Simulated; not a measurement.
TlF

The computed numbers are results of PBE with spin–orbit coupling (two-component spinors) in a plane-wave PAW code at 420 eV, Γ-centred 8×8×8 mesh, 0.05 eV Gaussian smearing. The datasets are the program's generated set soft_2.

```
Tl F
1.0
     0.00000    2.84076    2.84453
     2.83281    0.00000    2.84453
     2.83281    2.84076    0.00000
Tl F
1 1
Cartesian
  0.0000 0.0000 0.0000
  2.8328 2.8408 2.8445
```

The chain of runs began from a cell as deposited in COD, expanded in volume. The relaxation changed the space group from Fmmm to I4/mmm (read at 0.02 Å), so the results may not describe the measured structure. At a tolerance of 0.15 Å the relaxed cell reads as Fm-3m. The database's entry of this formula in the relaxed cell's space group, I4/mmm, not the entry of the start, has axes of 3.804 × 3.804 × 6.120 Å and 22.14 Å³/atom (1970), the relaxed one 4.020 × 4.020 × 5.666 Å and 22.89.

The run above is the reference. The same cell was run again with other input settings; several of them aren't fit for production, so the rows show the settings' effect and aren't properties of the material.

```tsv
keys changed	outcome	ΔE (meV/atom)	P (GPa)	gap on the mesh (eV)	cell moment (μB)	largest force component (eV/Å)	SCF iterations	rough core-seconds	new warnings
none (reference)	converged	0.0	0.0	2.07	0.00 (no moment typed)	0.000	–	–	–
scf.occupations.method: "gaussian" → "methfessel_paxton"; scf.occupations.width: 0.05 → 0.005	converged	0.0	0.0	2.07	0.00 (no moment typed)	0.000	10	21	–
scf.eigensolver.kind: "davidson"; basis.precision: "f64"	converged	0.0	0.0	2.07	0.00 (no moment typed)	0.000	10	60	–
```

These changes also left energy (to 0.1 meV/atom), pressure, gap, moment and forces as in the reference: scf.initial_density.chi_scale: 0.3; scf.eigensolver.kind: "davidson" | accuracy: "low"; scf.occupations.method: "gaussian" → "methfessel_paxton"; scf.occupations.width: 0.05 → 0.005 | crystal.symmetry: {"detect": false}; basis.ecutrho_ratio: 4 → 6 | scf.occupations.method: "gaussian" → "fermi_dirac"; scf.occupations.width: 0.05 → 0.15 | accuracy: "high"; basis.xc_grid: 2.

ΔE is the energy with the smearing extrapolated to zero. It is left out where the change alters the Hamiltonian or the spin treatment. The varied runs start from atomic densities (corrected by the program's trained start where that serves), with the default search for lower states unless a row changes it.

(1) What happens with these changes: hamiltonian.dispersion: "d3bj"; basis.ecutwfc: 420 → "250 eV"?

Answer:

(1) outcome converged, P (GPa) 2.5, gap on the mesh (eV) 2.12, cell moment (μB) 0.00 (no moment typed), largest force component (eV/Å) 0.000, SCF iterations 10, rough core-seconds 10, new warnings cutoff below recommended; dispersion switch in reach.

In «hamiltonian.dispersion: "d3bj"; basis.ecutwfc: 420 → "250 eV"» the pressure rises though a dispersion correction pulls inward, so the other changes outweigh it.

Of the reference: Kohn–Sham gaps of semilocal functionals lie under measured ones, often by a third or more.

Hardware used for the timed runs behind this: 4 threads of Arm Neoverse V1. The hosts were shared with other jobs. The program was a development build.
